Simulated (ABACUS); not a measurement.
The system is Pr.

```
CELL_PARAMETERS angstrom
-2.19447 2.19447 1.88595
2.19447 -2.19447 1.88595
2.19447 2.19447 -1.88595
ATOMIC_POSITIONS crystal
Pr 0.00000 0.00000 0.00000
```

This isn't the form of Pr at room conditions, which is double hcp.

| Quantity | Value |
| --- | --- |
| Program | ABACUS 3.10.1 |
| Task | single point |
| Functional | PBE |
| Potentials or basis | PseudoDojo NC SR 0.4.1 PBE standard, lanthanides 3+ (f in core) |
| Cutoff | 1361 eV |
| Density cutoff | 5442 eV |
| Basis | DZP LCAO (the cutoffs set its grid) |
| k mesh | 9 × 9 × 9 |
| Occupations | fermi-dirac, width 0.05 eV |
| Spin | collinear spin, ferromagnetic start |
| Starting moments | [1.0] μB |

On this cell: net moment 0.00 μB per cell; band gap on the k mesh none (metal or under the smearing width).

The same run follows on a disturbed copy (cell strained at random at fixed volume):

```
CELL_PARAMETERS angstrom
-2.24270 2.20295 1.98303
2.20422 -2.10893 1.82885
2.23130 2.09752 -1.87363
ATOMIC_POSITIONS crystal
Pr 0.99622 0.01064 0.00702
```

Question: What changes?

Answer: The energy (extrapolated to zero smearing) moves by +5.4 meV/atom; net moment 0.00 μB per cell; band gap on the k mesh none (metal or under the smearing width).

Caveats: the atomic orbitals were generated for these runs and aren't a published set; the magnetic or orbital state may not be the lowest; all typed moments are zero, and the program then starts from 1 μB on every atom; spin-orbit coupling is left out, which moves the levels of the heavy elements; the 4f electrons are frozen in the core as for a trivalent ion, so they carry no moment and show no levels; the basis of atomic orbitals isn't converged, which shifts pressures, moduli and gaps.

Of two timed runs behind this (PBE single point), the shorter took 9.8 s of wall time and the longer 17 s, on 4 MPI ranks of Intel Xeon Platinum 8581C (Emerald Rapids). Launch command: `OMP_NUM_THREADS=1 mpirun -np 4 abacus > log`. The hosts were shared, so the times are rough.
